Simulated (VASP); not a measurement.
## GaSb: relaxation of cell and atoms with PBE+D3(BJ)

GaSb:

```
CELL_PARAMETERS angstrom
4.32052 0.00000 0.00000
-2.16026 3.74168 0.00000
0.00000 0.00000 7.13297
ATOMIC_POSITIONS crystal
Ga 0.66667 0.33333 0.50068
Ga 0.33333 0.66667 0.00068
Sb 0.66667 0.33333 0.87422
Sb 0.33333 0.66667 0.37422
```

Measurements of this composition are mostly on another form, of space group No. 216.

| Item | Value |
| --- | --- |
| Program | VASP 6.6.1 |
| Task | relaxation of cell and atoms |
| Functional | PBE |
| Dispersion | D3(BJ) |
| Potentials or basis | VASP PAW PBE potentials, release 64 (Ga_d, Sb) |
| Cutoff | 600 eV |
| k mesh | 12 × 12 × 6 |
| Occupations | gaussian, width 0.1 eV |
| Spin | no spin polarisation |
| Further INCAR settings | ALGO = Fast; EDIFF = 1e-07; IBRION = 2; EDIFFG = -0.005; NSW = 90; ISIF = 3 |

| Item | Value |
| --- | --- |
| Relaxed volume | 28.80 Å³/atom |
| Relaxed cell | a = 4.319 Å, b = 4.319 Å, c = 7.131 Å, α = 90.00°, β = 90.00°, γ = 120.00° |
| Space group after relaxing (to 0.05 Å) | P6_3mc (No. 186) |
| Energy gained by relaxing | 0.0 meV/atom |
| Ionic steps | 3 |
| Pressure after relaxing | 0.0 GPa |
| Largest force after relaxing | 0.003 eV/Å |
| Band gap on the k mesh | none (metal or under the smearing width) |
| Dispersion energy per atom | -0.330 eV |

Forces in eV/Å, atoms in the order of the input:
```
Ga   0.000  0.000 -0.003
Ga   0.000  0.000 -0.003
Sb   0.000  0.000  0.003
Sb   0.000  0.000  0.003
```

Final structure:
```cif
data_structure
_symmetry_space_group_name_H-M 'P 1'
_symmetry_Int_Tables_number 1
_cell_length_a 4.3190
_cell_length_b 4.3190
_cell_length_c 7.1307
_cell_angle_alpha 90.000
_cell_angle_beta 90.000
_cell_angle_gamma 120.000
_cell_volume 115.19
loop_
_atom_site_label
_atom_site_type_symbol
_atom_site_fract_x
_atom_site_fract_y
_atom_site_fract_z
_atom_site_occupancy
Ga1 Ga 0.66667 0.33333 0.50065 1
Ga2 Ga 0.33333 0.66667 0.00065 1
Sb1 Sb 0.66667 0.33333 0.87425 1
Sb2 Sb 0.33333 0.66667 0.37425 1
```

Levels at points of the mesh, in eV from the Fermi level:
| k point | band 16 | band 17 | band 18 | band 19 | band 20 | band 21 |
| --- | --- | --- | --- | --- | --- | --- |
| (0.00, 0.00, 0.00) | -0.27 | -0.04 | -0.03 | -0.03 | 0.10 | 2.49 |
| (0.50, 0.00, 0.00) | -2.66 | -2.39 | -1.28 | 0.77 | 1.58 | 3.30 |
| (0.00, 0.00, 0.50) | -0.78 | -0.78 | -0.78 | 0.75 | 0.75 | 3.33 |
| (0.50, 0.00, 0.50) | -2.22 | -2.09 | -2.09 | 0.68 | 0.68 | 2.22 |

Wall time 7.9 min on 1 thread of Intel(R) Xeon(R) Platinum 8259CL CPU @ 2.50GHz (Skylake/Cascade Lake), on a shared host, peak memory 0.44 GiB.

Caveat: pairwise dispersion overbinds metals, which lowers pressure and volume; this crystal is a semiconductor, whose small gap the functional closes, so the metal is an error of the method. Spin-orbit coupling is left out, which matters for the levels of Sb.
